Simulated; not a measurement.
# SiOs (P1): convergence with xc grid

Aim: find how far xc grid must go before the results for SiOs settle, at PBE. This setting moves, with any that are tied to it; all else stays.

All numbers are computed with an electronic-structure code; they aren't measurements. Logs are shortened: lines on timing, memory, paths and dates and some standing lists are left out, and cuts for length are marked.

## (1) The cell of the first run

The typed cell holds 2 atoms: a = 2.938 Å, b = 2.938 Å, c = 2.938 Å, α = 90.00°, β = 90.00°, γ = 90.00°.

The cell comes from a database or a generator and needn't be the stable form of this composition.

The cell isn't the ideal one: atoms moved at random, drawn with an rms of 0.02 Å.

## (2) With xc grid 1

input.yaml reads:

```yaml
crystal:
  lattice:
    - [2.937789, 0.0, 0.0]
    - [0.0, 2.937789, 0.0]
    - [0.0, 0.0, 2.937789]
  atoms:
    - { symbol: Os, position: [2.6e-05, -0.003584, 0.002773] }
    - { symbol: Si, position: [0.499341, 0.498141, 0.490388] }
kpoints:
  mp_grid: { grid: [5, 5, 5] }
scf:
  occupations: { method: fermi_dirac, width: 0.05 }
hamiltonian:
  xc: pbe
  pseudopotentials: { kind: all_electron, lapw: { basis_error: 0.001 } }
output:
  forces: true
  stress: true
  eigenvalues: true
basis:
  xc_grid: 1
```

Potentials or basis: all-electron LAPW, scalar-relativistic.

The run is started by

```sh
> dft run input.yaml --threads 1 --pin off --max-ram 3072MiB --backend cpu --events-out ev --progress --plain --runs-dir out
```

Run time: 12 s. Hardware: 1 thread of Intel Xeon 6975P-C (Granite Rapids), shared host; peak memory 0.36 GiB.

Results:

| Quantity | Value |
| --- | --- |
| Free energy | -477318.7774 eV |
| Pressure | 6.2 GPa |
| Largest force | 0.219 eV/Å |
| Band gap on the k mesh | none (metal or under the smearing width) |

## (3) With xc grid 2

input.yaml: that of step 2 with these lines changed.

```diff
@@ -20,2 +20,2 @@
 basis:
-  xc_grid: 1
+  xc_grid: 2
```

Potentials or basis: all-electron LAPW, scalar-relativistic.

The run is started by

```sh
> dft run input.yaml --threads 1 --pin off --max-ram 3072MiB --backend cpu --events-out ev --progress --plain --runs-dir out
```

Run time: 13 s. Hardware: 1 thread of Intel Xeon 6975P-C (Granite Rapids), shared host; peak memory 0.37 GiB.

Results:

```
Free energy            : -477318.7774 eV
Pressure               : 6.2 GPa
Largest force          : 0.219 eV/Å
Band gap on the k mesh : none (metal or under the smearing width)
```

## (4) With xc grid 3

input.yaml: that of step 3 with these lines changed.

```diff
@@ -20,2 +20,2 @@
 basis:
-  xc_grid: 2
+  xc_grid: 3
```

The run is started by

```sh
> dft run input.yaml --threads 1 --pin off --max-ram 3072MiB --backend cpu --events-out ev --progress --plain --runs-dir out
```

Wall time 15 s (1 thread of Intel Xeon 6975P-C (Granite Rapids), shared host); peak memory 0.37 GiB.

It converged, with:

```
Free energy            : -477318.7774 eV
Pressure               : 6.2 GPa
Largest force          : 0.219 eV/Å
Band gap on the k mesh : none (metal or under the smearing width)
```

## (5) With xc grid 4

input.yaml: that of step 4 with these lines changed.

```diff
@@ -20,2 +20,2 @@
 basis:
-  xc_grid: 3
+  xc_grid: 4
```

Potentials or basis: all-electron LAPW, scalar-relativistic.

The run is started by

```sh
> dft run input.yaml --threads 1 --pin off --max-ram 3072MiB --backend cpu --events-out ev --progress --plain --runs-dir out
```

Output:

```text
Warning: RAYON_NUM_THREADS=1 ignored (pool sized by the plan → 1); use --threads N
LAPW: plane waves up to 8.255 Å⁻¹, error target 1.0e-3 eV per atom; small_component_spin mean_spin; Si in spheres of 1.112 Å, 12 of its electrons in bands, Dirac shells []; Os in spheres of 1.407 Å, 40 of its electrons in bands, Dirac shells [] (how accurate: hamiltonian.pseudopotentials.lapw.basis_error, Limitations)
Engine: dft, x86_64-unknown-linux-gnu
Pseudopotentials: kind: all_electron
Pseudopotential: Os, LAPW, valence charge 40, lapw/all_electron/scalar/gaussian/Os, Koelling and Harmon's equation, gaussian nucleus
Pseudopotential: Si, LAPW, valence charge 12, lapw/all_electron/scalar/gaussian/Si, Koelling and Harmon's equation, gaussian nucleus
Functional definition: PBE
  parameter kappa = 0.804
  parameter beta = 0.06672455060314922
  exchange = pbe_x(kappa = kappa, mu = beta*pi^2/3)
  correlation = pbe_c(beta = beta)
Crystal: 2 atoms, lattice volume = 25.355 Å³
Basis set: ecut = 259.6256299521696 eV, 251 PW (Γ), exchange–correlation at level 4
Bands: 32, of which v1, the nominal top of the filled ones, is band 26 counted from 1 (25 counted from 0)
Symmetry: 1 space group operations
Space group: P1 (ITA 1), of the structure as read, at distance tolerance 2.9e-5 Å
k-points: 63 of 125 (time reversal used)
Non-local potential: Os, projectors of the file, none
Non-local potential: Si, projectors of the file, none
Initial density: superposition of atomic densities (chi_scale 0.1, normalization cell, long waves kept (reshape's long-wave potential 0.00 eV rms))
Initial wavefunctions: plane waves of lowest kinetic energy (no species holds an atomic orbital)
Functional: x = pbe(κ = 0.804, μ = 0.2195149727645171), c = pbe(β = 0.06672455060314922)
iter 1 solved again at ethr=2.05e-4 eV; its pass at ethr=1.00e-1 eV (dr2=1.07e-1 eV) is discarded
SCF iter   1: F=—  HF=-477318.897381 eV  |F-HF|=—  |Δ(HF+E_count)|=         —  Δρ=2.44e-2  dr2=1.07e-1  ethr=2.05e-4  ⟨swp⟩=3.0  Hψ=13173  notcnv=0
preconditioner: auto → Resta (q_TF=auto, 3.075 Å⁻¹)  ε∞=5.9  [insulator: Δε(μ)=0.250 eV  Ē_g=11.579 eV  σ=0.050 eV  W_gap=0.80  n_scr=18 (ndim 8)  ℏωp=25.5 eV  f_vac=0.000  D(μ)=0.68/eV (n_scr^D=6)  ε∞_Penn≈5.9]
SCF iter   2: F=—  HF=-477318.817205 eV  |F-HF|=—  |Δ(HF+E_count)|=   8.02e-2  Δρ=1.78e-2  dr2=1.02e-1  ethr=2.05e-4  ⟨swp⟩=2.0  Hψ=6078  notcnv=0
SCF iter   3: F=—  HF=-477318.785948 eV  |F-HF|=—  |Δ(HF+E_count)|=   3.13e-2  Δρ=7.75e-3  dr2=1.04e-2  ethr=1.97e-4  ⟨swp⟩=2.0  Hψ=6038  notcnv=0
SCF iter   4: F=—  HF=-477318.777308 eV  |F-HF|=—  |Δ(HF+E_count)|=   8.64e-3  Δρ=2.93e-3  dr2=2.34e-3  ethr=2.00e-5  ⟨swp⟩=2.0  Hψ=5718  notcnv=0
iter 5 solved again at ethr=6.12e-8 eV; its pass at ethr=4.50e-6 eV (dr2=3.18e-5 eV) is discarded
SCF iter   5: F=—  HF=-477318.777409 eV  |F-HF|=—  |Δ(HF+E_count)|=         —  Δρ=3.87e-4  dr2=3.17e-5  ethr=6.12e-8  ⟨swp⟩=2.0  Hψ=9815  notcnv=0
the basis was enlarged: its passes take 1.1 MiB over the memory plan, 1 of 1 planned eigensolver slots
SCF iter   6: F=—  HF=-477318.777361 eV  |F-HF|=—  |Δ(HF+E_count)|=   4.77e-5  Δρ=1.47e-4  dr2=5.73e-6  ethr=6.10e-8  ⟨swp⟩=2.0  Hψ=5713  notcnv=0
SCF iter   7: F=—  HF=-477318.777356 eV  |F-HF|=—  |Δ(HF+E_count)|=   5.39e-6  Δρ=7.94e-5  dr2=1.85e-6  ethr=1.10e-8  ⟨swp⟩=2.0  Hψ=5713  notcnv=0
SCF iter   8: F=-477318.777355 eV  HF=-477318.777355 eV  |F-HF|=4.13e-9  |Δ(HF+E_count)|=   4.74e-7  Δρ=2.04e-5  dr2=7.32e-8  ethr=3.55e-9  ⟨swp⟩=2.0  Hψ=5713  notcnv=0
SCF 1 converged in 8 iterations: F = -477318.777355 eV  dr2 = 7.32e-8
SCF converged after 8 iterations
Free energy (F): -477318.777355 eV
Harris-Foulkes:  -477318.777355 eV  (|F-HF|=4.13e-9)
Internal energy: -477318.770096 eV  (E = F + TS)
E sigma→0 (E₀):  -477318.773726 eV
Entropy (-TS):   -0.007259 eV (-3.630 meV/atom)
Fermi energy:    25.151815 eV
--- Per-component energies (eV) ---
  E_band       = -3324.295746
  E_kinetic    = 537228.685861
  E_xc         = -9830.949313
  E_electrostatic = -1004716.506644  (all electrons and nuclei)
  E_smearing   = -0.007259  (= −TS)
  E_closure    = -0.000000  (closes the sum)
  E_atoms      = -477301.768185  (free atoms, spherical and without spin; not in F)
  Σ components = -477318.777355   (vs F -477318.777355, Δ=0.00e0)
  Basis errors (estimates in eV, not in F): energy 2.9e-4 per atom: plane waves 2.5e-4 (1.3e-4 summed), levels above the bands 1.5e-99, relativity 4.1e-8, radial functions 4.1e-5, core shells 2.7e-7; eigenvalues (radial functions only) 1.8e-6; not estimated: angular momenta, meshes, grids; target (lapw.basis_error) 1.0e-3; muffin-tin radii Si 1.112 Å, Os 1.407 Å
--- Forces (eV/Å), atoms counted from 1 ---
  atom   1  Os    -0.01204592     0.03033176    -0.21629511
  atom   2  Si     0.01204507    -0.03032954     0.21627875
  max |Σ_I F_I| component: 1.64e-5 eV/Å
--- Stress (GPa, compression-positive) ---
        6.247092      -0.003091       0.022126
       -0.003091       6.245492      -0.055711
        0.022126      -0.055711       6.148868
  P = ⅓ Tr σ = 6.2138 GPa (62.138 kbar)
--- Band table (eV; the first three rows and the last of 63) ---
  k-point 0: bands = ["-241.7370", "-241.7370", "-241.6889", "-241.6887", "-241.6887", "-109.5349", "-65.5864", "-65.5860", "-65.5860", "-60.7385", "-21.2893", "-21.2893", "-21.2892", "-21.2647", "-21.2647", "-21.2646", "-21.2303", "-20.1277", "-20.1277", "-20.1269", "11.3357", "19.8606", "19.8606", "24.8938", "24.8953", "24.8965", "27.6478", "27.6478", "27.6510", "34.8695", "35.3692", "35.3788"]
  k-point 1: bands = ["-241.7370", "-241.7370", "-241.6889", "-241.6887", "-241.6887", "-109.5349", "-65.5870", "-65.5859", "-65.5859", "-60.7344", "-21.2908", "-21.2889", "-21.2889", "-21.2649", "-21.2642", "-21.2642", "-21.2305", "-20.2236", "-20.1194", "-20.1193", "12.1561", "19.6888", "20.1873", "23.4121", "23.4122", "25.0410", "26.0383", "29.6706", "29.6708", "33.2906", "35.3428", "38.8184"]
  k-point 2: bands = ["-241.7370", "-241.7370", "-241.6889", "-241.6887", "-241.6887", "-109.5348", "-65.5880", "-65.5859", "-65.5859", "-60.7279", "-21.2939", "-21.2884", "-21.2884", "-21.2652", "-21.2633", "-21.2633", "-21.2308", "-20.3767", "-20.1058", "-20.1058", "14.3770", "17.4327", "20.8173", "22.0971", "22.0973", "25.2916", "26.6897", "30.8420", "32.8148", "32.8148", "35.4586", "36.4769"]
  k-point 62: bands = ["-241.7370", "-241.7370", "-241.6889", "-241.6887", "-241.6887", "-109.5348", "-65.5874", "-65.5868", "-65.5864", "-60.7203", "-21.2935", "-21.2897", "-21.2897", "-21.2642", "-21.2630", "-21.2629", "-21.2312", "-20.3540", "-20.1911", "-20.1870", "15.2858", "18.3860", "20.1061", "22.0484", "22.8013", "23.5038", "27.3694", "29.1826", "31.5514", "32.7855", "34.2479", "37.7431"]
```

Wall time 14 s (1 thread of Intel Xeon 6975P-C (Granite Rapids), shared host); peak memory 0.35 GiB.

What came out:

```
Free energy            : -477318.7774 eV
Pressure               : 6.2 GPa
Largest force          : 0.219 eV/Å
Band gap on the k mesh : none (metal or under the smearing width)
```

## (6) Result

| xc grid | energy less the tightest run, at zero smearing (meV/atom) | SCF cycles | CPU time (s) | peak memory (GiB) |
| --- | --- | --- | --- | --- |
| 1 | 0.00 | 8 | 12 | 0.36 |
| 2 | 0.00 | 8 | 13 | 0.37 |
| 3 | 0.00 | 8 | 15 | 0.37 |
| 4 | 0.00 | 8 | 14 | 0.35 |

Against the tightest run, the energy stays within 1 meV/atom from 1 on. The tightest run that finished is the yardstick and may itself not be fully converged.

Caveats: all runs use coarse meshes; the k mesh is thin for a metal, which can move the energy by tens of meV per atom.
